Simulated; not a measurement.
**LiMgAlH6: field gradients at two levels of theory**

Cell: a computed structure from the Materials Project (it need not be an observed phase), ions relaxed with PBE at fixed cell.

Space group P321 (No. 150); a = 8.0005, c = 4.3738 Å, γ = 120.00°.

| site | Wyckoff | site symmetry | x | y | z |
| --- | --- | --- | --- | --- | --- |
| Li | 3f | .2. | 0.2961 | 0.2961 | 0.5000 |
| Mg | 3e | .2. | 0.6376 | 0.6376 | 0.0000 |
| Al7 | 1a | 32. | 0.0000 | 0.0000 | 0.0000 |
| Al8 | 2d | 3.. | 0.3333 | 0.6667 | 0.4977 |
| H10 | 6g | 1 | 0.2093 | 0.0950 | 0.7805 |
| H16 | 6g | 1 | 0.8735 | 0.4541 | 0.7284 |
| H22 | 6g | 1 | 0.5407 | 0.7635 | 0.7227 |

One atom of each set is listed.

First run. Computed with an electronic-structure code: DFT, PBE, plane waves and PAW, scalar-relativistic, 420 eV cutoff, Γ-centred 4×4×6 k-points, Fermi–Dirac smearing 0.02 eV.

```json
{"site": "Li", "V_zz (10²¹ V/m²)": "-0.026", "η": "0.29"}
{"site": "Mg", "V_zz (10²¹ V/m²)": "0.31", "η": "0.19"}
{"site": "Al7", "V_zz (10²¹ V/m²)": "0.29", "η": "0.00"}
{"site": "Al8", "V_zz (10²¹ V/m²)": "0.35", "η": "0.00"}
{"site": "H10", "V_zz (10²¹ V/m²)": "-0.59", "η": "0.84"}
{"site": "H16", "V_zz (10²¹ V/m²)": "0.74", "η": "0.53"}
{"site": "H22", "V_zz (10²¹ V/m²)": "0.69", "η": "0.63"}
```

Second run. The same atoms and settings, except that the functional is r2SCAN and the cutoff is 500 eV.

**Question.** Given the first result, estimate the second.

**Answer.** 

| site | V_zz | η | change of V_zz |
| --- | --- | --- | --- |
| Li | -0.024 | 0.16 | 0.00 |
| Mg | 0.32 | 0.06 | +0.01 |
| Al7 | 0.36 | 0.00 | +0.07 |
| Al8 | 0.36 | 0.00 | +0.01 |
| H10 | -0.59 | 0.82 | 0.00 |
| H16 | 0.75 | 0.54 | +0.01 |
| H22 | 0.69 | 0.64 | 0.00 |

The largest change of V_zz is on Al7, from 0.29 to 0.36.

For the second run: With these PAW files V_zz is typically within 2 to 3 % of all-electron values, but misses above 10 % occur on Al.

Time and hardware: of two timed runs behind this (inputs of 27 atoms), the shorter needed 60 s of wall time and the longer 70 s, on one thread of Arm Neoverse V1. Launch command: `dft run input.yaml --threads 1 --pin off --max-ram 2560MiB --backend cpu --events-out ev --progress --plain --runs-dir out`. The hosts were shared with other jobs. The program was a development build.
